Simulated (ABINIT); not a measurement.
The system is ZrO2.

```
Zr O
1.0
     5.42060    0.00000    0.00000
    -1.93807    5.06841    0.00000
    -1.70992   -2.48582    4.88659
Zr O
3 6
Direct
  0.50000 0.00000 0.00000
  0.68254 0.81711 0.49966
  0.31746 0.18289 0.50034
  0.32644 0.82661 0.23045
  0.87397 0.03165 0.28554
  0.46460 0.62533 0.71211
  0.12603 0.96835 0.71446
  0.53540 0.37467 0.28789
  0.67356 0.17339 0.76955
```

The cell comes from a database or a generator and needn't be the stable form of this composition.

Base run:

* Program: ABINIT 10.8.3 (patched build)
* Functional: PBE
* Potentials or basis: JTH PAW PBE v2.0
* Cutoff: 626 eV
* k mesh: 4 × 4 × 4
* Occupations: fermi-dirac, width 0.05 eV
* Spin: no spin polarisation

Its results: band gap on the k mesh 4.06 eV, indirect (least direct gap 4.45 eV); pressure 1.8 GPa; largest force 0.132 eV/Å.

Problem. The run is repeated on the same cell with these changes: functional from PBE to PBEsol; k mesh from 4 × 4 × 4 to 3 × 3 × 3. What comes out?

Solution. Band gap on the k mesh 4.11 eV, indirect (least direct gap 4.44 eV); pressure -2.7 GPa; largest force 0.159 eV/Å.

Several settings changed at once, so the effect can't be laid on one alone.

Caveats: some runs use coarse meshes; the PAW data sets were made with another functional, which shifts forces and pressure a little (some runs).

A k mesh can miss the band edges.

Wall times with 9 atoms in the input: PBEsol band structure, 5.7 min on one thread of Intel Xeon 6975P-C (Granite Rapids); PBE band structure, 21 min on one thread of Intel Xeon at 2.5 GHz (Skylake/Cascade Lake). Launch command: `abinit run.abi > log 2>&1`. The times give a sense of scale, and aren't a controlled comparison. The hosts were shared, so the times are rough.
